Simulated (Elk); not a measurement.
MgTe under changes of volume

One of the cells (34.436 Å³/atom); the others are scaled copies at fixed shape and fractional positions:

```
CELL_PARAMETERS angstrom
0.00000 3.25340 3.25340
3.25340 0.00000 3.25340
3.25340 3.25340 0.00000
ATOMIC_POSITIONS crystal
Te 0.25000 0.25000 0.25000
Mg 0.00000 0.00000 0.00000
```

The cell comes from a database or a generator and needn't be the stable form of this composition.

- Program: Elk 11.2.3 (patched build)
- Functional: PBE
- Potentials or basis: APW+lo converged
- rgkmax: 10
- k mesh: 7 × 7 × 7
- Occupations: fermi-dirac, width 0.05 eV
- Spin: no spin polarisation

```csv
volume (Å³/atom),energy over the lowest point (meV/atom),gap on the mesh (eV)
31.735,?,?
32.410,14.62,2.60
33.086,6.41,2.51
34.436,0.00,2.33
35.111,1.16,2.24
35.787,4.90,2.16
```

Q: What does the run at 31.735 Å³/atom give?

A: Energy over the lowest point 26.67 meV/atom; gap on the mesh 2.70 eV.

Worked out: A Birch-Murnaghan fit of order 3 (a polynomial in V^(-2/3)) to the other rows has its minimum at 34.48 Å³/atom with B0 = V·E''(V) = 34 GPa and B' = 4.0. It gives 26.60 meV/atom at 31.735 Å³/atom, against the run's 26.67. A straight line through the other rows of the gap, of slope -4.47 eV per unit of ln V (its deformation potential), extrapolates to 2.69 eV, against the run's 2.70.

Energies are extrapolated to zero smearing.

Caveats: spin-orbit coupling is left out, which moves the levels of the heavy elements; some core charge leaks from the spheres; an odd mesh through Γ misses points on the zone boundary, where band edges often lie (some runs).

Cost: 6 timed runs behind this (PBE equation of state; inputs of 2 atoms) took 73 to 88 s of wall time each (median 81 s), on 4 threads of Arm Neoverse V1. Launch command: `OMP_NUM_THREADS=4 elk`. The hosts were shared with other jobs.
